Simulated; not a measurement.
Independent-particle absorption of Te$_{2}$W (P6_3/mmc, a = 3.500 Å, b = 3.500 Å, c = 13.743 Å, α = 90.00°, β = 90.00°, γ = 120.00°), no local fields or excitons, 0.1 eV broadening. All numbers below come from DFT PBE+D3(BJ), scalar-relativistic, plane waves, PAW.

Plane waves to 420 eV, a k mesh through Γ of 9×9×2 on the computed 6-atom cell and Gaussian smearing (0.02 eV); no spin polarisation. The spectrum is summed on a 14×14×3 mesh.

```
Te W
1.0
     3.49988    0.00000    0.00000
    -1.74994    3.03098    0.00000
     0.00000    0.00000   13.74321
Te W
4 2
Direct
  0.33333 0.66667 0.88283
  0.66667 0.33333 0.11717
  0.66667 0.33333 0.38283
  0.33333 0.66667 0.61717
  0.33333 0.66667 0.25000
  0.66667 0.33333 0.75000
```

(photon energy (eV), ε2,zz): (0.0, 0.00), (0.2, 0.00), (0.6, 0.00), (0.8, 0.00), (1.2, 1.22), (1.4, 2.04), (1.8, 4.57), (2.0, 9.85), (2.4, 10.60), (2.6, 10.46), (3.0, 7.77), (3.2, 8.05), (3.6, 17.49), (3.8, 20.30), (4.2, 22.98), (4.4, 21.39), (4.8, 16.46), (5.0, 17.45), (5.4, 14.82), (5.6, 14.36), (6.0, 10.07), (6.2, 10.95), (6.6, 13.67), (6.8, 11.63), (7.2, 8.46), (7.4, 7.65), (7.8, 5.24), (8.0, 6.12), (8.4, 6.87), (8.6, 7.74), (9.0, 6.15), (9.2, 5.24), (9.6, 3.41), (9.8, 3.04), (10.2, 2.10), (10.4, 2.01)

The strongest peak lies near 4.0 eV. ε∞ (xx, yy, zz) = 20.0, 20.0, 14.9.

This form isn't the usual stable structure of the compound.

Cost: 1 run of about 9 core-minutes, on Arm Neoverse V1 (shared hosts).